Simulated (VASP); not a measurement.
# Si (I4/mmm) in VASP: single point with PBE+D3(BJ)

Aim: the single point of Si with PBE+D3(BJ).

Program: VASP 6.6.1. These are calculated values, not measurements. Logs are shortened: lines on timing, memory, paths and dates and some standing lists are left out, and cuts for length are marked.

**1. The cell of the first run**

The structure is tetragonal, space group I4/mmm (No. 139). Conventional cell: a = 2.739 Å, b = 2.739 Å, c = 3.719 Å, α = 90.00°, β = 90.00°, γ = 90.00°. Within 3.5 Å of Si (site symmetry 4/mmm) lie 12 Si at 2.69 to 2.74 Å.

**2. Single point, PBE+D3(BJ)**

INCAR reads:

```
  ALGO = Normal
  EDIFF = 1E-7
  ENCUT = 520
  GGA = PE
  ISIF = 2
  ISMEAR = 0
  IVDW = 12
  LASPH = T
  LCHARG = F
  LREAL = F
  LWAVE = F
  NBANDS = 8
  NELM = 60
  PREC = Accurate
  SIGMA = 0.15
```

KPOINTS reads:

```
k-points
0
Gamma
  24 24 24
```

POSCAR reads:

```
Si
1.0
    0.0000000000      1.9370095548      1.8595291727
    1.9370095548      0.0000000000      1.8595291727
    1.9370095548      1.9370095548      0.0000000000
Si
1
Direct
    0.0000000000      0.0000000000      0.0000000000
```

Potentials or basis: VASP PAW PBE potentials, release 64 (Si).

The run is started by

```
> cat potpaw_PBE.64/Si/POTCAR > POTCAR
> mpirun -np 1 vasp_std > vasp.out
```

OUTCAR:

```text
EDIFF = 1E-7
   ENCUT = 520
   GGA = PE
   ISIF = 2
   ISMEAR = 0
   IVDW = 12
   LASPH = T
   LREAL = F
   NELM = 60
   PREC = Accurate
 IVDW          = 12

 ion  position               nearest neighbor table
   1  0.000  0.000  0.000-

  LATTYP: Found a body centered tetragonal cell.
 ALAT       =     2.7393451828
 C/A-ratio  =     1.3576450199

  Lattice vectors:

 A1 = (   0.0000000000,  -1.9370095548,  -1.8595291727)
 A2 = (   0.0000000000,   1.9370095548,  -1.8595291727)
 A3 = (   1.9370095548,   0.0000000000,   1.8595291727)

Analysis of symmetry for initial positions (statically):
=====================================================================
 Subroutine PRICEL returns:
 Original cell was already a primitive cell.

 Routine SETGRP: Setting up the symmetry group for a
 body centered tetragonal supercell.

 Subroutine GETGRP returns: Found 16 space group operations
 (whereof 16 operations were pure point group operations)
 out of a pool of 16 trial point group operations.

The static configuration has the point symmetry D_4h.

Analysis of symmetry for dynamics (positions and initial velocities):
=====================================================================
 Subroutine PRICEL returns:
 Original cell was already a primitive cell.

 Routine SETGRP: Setting up the symmetry group for a
 body centered tetragonal supercell.

 Subroutine GETGRP returns: Found 16 space group operations
 (whereof 16 operations were pure point group operations)
 out of a pool of 16 trial point group operations.

The dynamic configuration has the point symmetry D_4h.

 Subroutine INISYM returns: Found 16 space group operations
 (whereof 16 operations are pure point group operations),
 and found     1 'primitive' translations

----------------------------------------------------------------------------------------

                                     Primitive cell

  volume of cell :      13.9539

  direct lattice vectors                    reciprocal lattice vectors
     0.000000000  1.937009555  1.859529173    -0.258129857  0.258129857  0.268885268
     1.937009555  0.000000000  1.859529173     0.258129857 -0.258129857  0.268885268
     1.937009555  1.937009555  0.000000000     0.258129857  0.258129857 -0.268885268

  length of vectors
     2.685117271  2.685117271  2.739345183     0.453388723  0.453388723  0.453388723

  position of ions in fractional coordinates (direct lattice)
     0.000000000  0.000000000  0.000000000

  ion indices of the primitive-cell ions
   primitive index   ion index
                 1           1

----------------------------------------------------------------------------------------

 KPOINTS: k-points

Automatic generation of k-mesh.
 Grid dimensions read from file:
 generate k-points for:   24   24   24

 Generating k-lattice:

  Cartesian coordinates                     Fractional coordinates (reciprocal lattice)
    -0.010755411  0.010755411  0.011203553     0.041666667 -0.000000000  0.000000000
     0.010755411 -0.010755411  0.011203553    -0.000000000  0.041666667  0.000000000
     0.010755411  0.010755411 -0.011203553     0.000000000  0.000000000  0.041666667

  Length of vectors
     0.018891197  0.018891197  0.018891197

  Shift w.r.t. Gamma in fractional coordinates (k-lattice)
     0.000000000  0.000000000  0.000000000

 Subroutine IBZKPT returns following result:
 ===========================================

 Found   1063 irreducible k-points:

 Following reciprocal coordinates:
            Coordinates               Weight
  0.000000  0.000000  0.000000      1.000000
  0.041667  0.000000  0.000000      8.000000
  0.083333  0.000000  0.000000      8.000000
  0.125000  0.000000  0.000000      8.000000
  0.166667  0.000000  0.000000      8.000000
  0.208333  0.000000  0.000000      8.000000
[... 16 lines left out ...]
  0.416667  0.041667  0.000000      8.000000
  0.458333  0.041667  0.000000      8.000000
 [... further k-points ...]
   k-points           NKPTS =   1063   k-points in BZ     NKDIM =   1063   number of bands    NBANDS=      8
   number of dos      NEDOS =    301   number of ions     NIONS =      1
   total plane-waves  NPLWV =   8000
   dimension x,y,z NGX =    20 NGY =   20 NGZ =   20
   dimension x,y,z NGXF=    40 NGYF=   40 NGZF=   40
   ions per type =               1
   NGX,Y,Z   is equivalent  to a cutoff of  12.38, 12.38, 12.14 a.u.
   NGXF,Y,Z  is equivalent  to a cutoff of  24.77, 24.77, 24.28 a.u.
 SYSTEM =  unknown system
   PREC   = accura    normal or accurate (medium, high low for compatibility)
   ISTART =      0    job   : 0-new  1-cont  2-samecut
   ICHARG =      2    charge: 1-file 2-atom 10-const
   ISPIN  =      1    spin polarized calculation?
   LNONCOLLINEAR =      F non collinear calculations
   LSORBIT =      F    spin-orbit coupling
   LASPH  =      T    aspherical Exc in radial PAW
   ENCUT  =  520.0 eV  38.22 Ry    6.18 a.u.   4.99  4.99  5.09*2*pi/ulx,y,z
   NELM   =     60;   NELMIN=  2; NELMDL= -5     # of ELM steps
   EDIFF  = 0.1E-06   stopping-criterion for ELM
   LREAL  =      F    real-space projection
   EDIFFG = 0.1E-05   stopping-criterion for IOM
   NSW    =      0    number of steps for IOM
   IBRION =     -1    ionic relax: 0-MD 1-quasi-New 2-CG
   NFREE  =      0    steps in history (QN), initial steepest desc. (CG)
   ISIF   =      2    stress and relaxation
   ISYM   =      2    0-nonsym 1-usesym 2-fastsym
   POTIM  = 0.5000    time-step for ionic-motion
   TEBEG  =    0.0;   TEEND  =   0.0 temperature during run
   PSTRESS=    0.0 pullay stress
   NELECT =       4.0000    total number of electrons
   NUPDOWN=      -1.0000    fix difference up-down
   EMIN   =  10.00;   EMAX   =-10.00  energy-range for DOS
   EFERMI =   0.00;   METHOD = LEGACY
   ISMEAR =     0;   SIGMA  =   0.15  broadening in eV -4-tet -1-fermi 0-gaus
   EFERMI_NEDOS =   21; number of points for ismear=-14 and -15
   IALGO  =     38    algorithm
   IMIX   =      4    mixing-type and parameters
     AMIX     =   0.40;   BMIX     =  1.00
     AMIX_MAG =   1.60;   BMIX_MAG =  1.00
  volume/ion in A,a.u.               =      13.95        94.17
  Fermi-wavevector in a.u.,A,eV,Ry     =   1.079434  2.039834 15.853198  1.165177
  Thomas-Fermi vector in A             =   2.215399
   LORBIT       =      0    0 simple, 1 ext, 2 COOP (PROOUT), +10 PAW based schemes
   GGA     = PE    functional components
   LHFCALC =     F    Hartree Fock is set to
   AEXX    =    0.0000 exact exchange contribution
   IVDW    =    12    specifies the selected vdW correction
   LEPSILON=     F    determine dielectric tensor
   LRPA    =     F    only Hartree local field effects (RPA)
 non-spin polarized calculation
 Gauss-broadening in eV      SIGMA  =   0.15
  energy-cutoff  :      520.00
  volume of cell :       13.95
 maximum number of plane-waves:       392
   NGX =  9   NGY =  9   NGZ = 11

 number of electron       4.0000000 magnetization

 Free energy of the ion-electron system (eV)
  ---------------------------------------------------
  ext. energy  EPLUGINS =         0.00000000
  ---------------------------------------------------
  free energy    TOTEN  =        -4.88608859 eV

  energy without entropy =       -4.88153282  energy(sigma->0) =       -4.88381070

 E-fermi :  10.6883     XC(G=0): -11.3426

 val. band max:       10.6755593090   @ k =  -0.1250   0.4583   0.3333
 cond. band min:      10.6898948408   @ k =  -0.2500   0.3333   0.1250
 fundamental gap:      0.0143355318
 Fermi energy:        10.6882710616

 k-point     1 :       0.0000    0.0000    0.0000
  band No.  band energies     occupation
      1      -4.1376      2.00000
      2      22.1875      0.00000
      3      22.2801      0.00000
      4      22.2801      0.00000
      5      22.5729      0.00000
      6      22.5729      0.00000
      7      23.1058      0.00000
      8      28.1757      0.00000

 k-point     2 :       0.0417    0.0000    0.0000
  band No.  band energies     occupation
      1      -4.0857      2.00000
      2      20.9165      0.00000
      3      21.7237      0.00000
      4      21.8773      0.00000
      5      23.1875      0.00000
      6      23.2962      0.00000
      7      23.6619      0.00000
      8      28.6172      0.00000

 k-point     3 :       0.0833    0.0000    0.0000
  band No.  band energies     occupation
      1      -3.9301      2.00000
      2      19.1781      0.00000
      3      21.1164      0.00000
      4      21.3730      0.00000
      5      23.9433      0.00000
      6      24.0065      0.00000
      7      24.1477      0.00000
      8      28.1002      0.00000

 k-point     4 :       0.1250    0.0000    0.0000
  band No.  band energies     occupation
      1      -3.6711      2.00000
      2      17.3543      0.00000
      3      20.5840      0.00000
      4      20.9253      0.00000
      5      24.2466      0.00000
      6      24.5888      0.00000
      7      24.7804      0.00000
      8      27.5689      0.00000

 k-point     5 :       0.1667    0.0000    0.0000
  band No.  band energies     occupation
      1      -3.3090      2.00000
      2      15.5275      0.00000
      3      20.1329      0.00000
      4      20.5537      0.00000
      5      24.2330      0.00000
      6      24.7757      0.00000
      7      25.3460      0.00000
      8      27.5380      0.00000
[... 177 lines left out ...]
 k-point    22 :       0.3750    0.0417    0.0000
  band No.  band energies     occupation
      1      -0.2006      2.00000
      2       7.7160      2.00000
      3      18.3052      0.00000
      4      19.8943      0.00000
      5      22.2987      0.00000
      6      22.8893      0.00000
      7      24.9430      0.00000
      8      28.0870      0.00000

 k-point    23 :       0.4167    0.0417    0.0000
  band No.  band energies     occupation
      1       0.7310      2.00000
      2       6.2678      2.00000
      3      18.3408      0.00000
      4      19.8201      0.00000
      5      21.8523      0.00000
      6      22.3765      0.00000
      7      24.9727      0.00000
      8      27.6489      0.00000

 k-point    24 :       0.4583    0.0417    0.0000
  band No.  band energies     occupation
      1       1.7535      2.00000
      2       4.9125      2.00000
      3      18.4513      0.00000
      4      19.7123      0.00000
      5      21.5988      0.00000
      6      21.9578      0.00000
      7      24.9637      0.00000
      8      27.4081      0.00000

 [... further k-points ...]

------------------------ aborting loop because EDIFF is reached ----------------------------------------

 Edisp (eV)   -0.44486

 E8    (eV) :    -0.1819

  FORCE on cell =-STRESS in cart. coord.  units (eV):
  Direction    XX          YY          ZZ          XY          YZ          ZX
  --------------------------------------------------------------------------------------
  -------------------------------------------------------------------------------------
  Total      -0.12620    -0.12620    -0.26924     0.00000    -0.00000     0.00000
  in kB     -14.49040   -14.49040   -30.91400     0.00000    -0.00000     0.00000
  external pressure =      -19.96 kB  Pullay stress =        0.00 kB

 VOLUME and BASIS-vectors are now :
 -----------------------------------------------------------------------------
  energy-cutoff  :      520.00
  volume of cell :       13.95
      direct lattice vectors                 reciprocal lattice vectors
     0.000000000  1.937009555  1.859529173    -0.258129857  0.258129857  0.268885268
     1.937009555  0.000000000  1.859529173     0.258129857 -0.258129857  0.268885268
     1.937009555  1.937009555  0.000000000     0.258129857  0.258129857 -0.268885268

 POSITION                                       TOTAL-FORCE (eV/Angst)
 -----------------------------------------------------------------------------------
      0.00000      0.00000      0.00000         0.000000      0.000000      0.000000
 -----------------------------------------------------------------------------------
    total drift:                                0.000000      0.000000     -0.000000

  FREE ENERGIE OF THE ION-ELECTRON SYSTEM (eV)
  ---------------------------------------------------
  free  energy   TOTEN  =        -5.3309443759 eV

  energy  without entropy=       -5.3263886048  energy(sigma->0) =       -5.32866649
```

Wall time 31 s (1 thread of Intel Xeon 6975P-C (Granite Rapids), shared host); peak memory 0.21 GiB.

What came out:

```yaml
Free_energy: -5.3309 eV
Pressure: -2.0 GPa
Band_gap_on_the_k_mesh: zero (band 2 reaches 22.19 eV, above the bottom of band 3 at 7.28 eV)
Dispersion_energy_per_atom: -0.445 eV
```

Caveat: pairwise dispersion overbinds metals, which lowers pressure and volume.
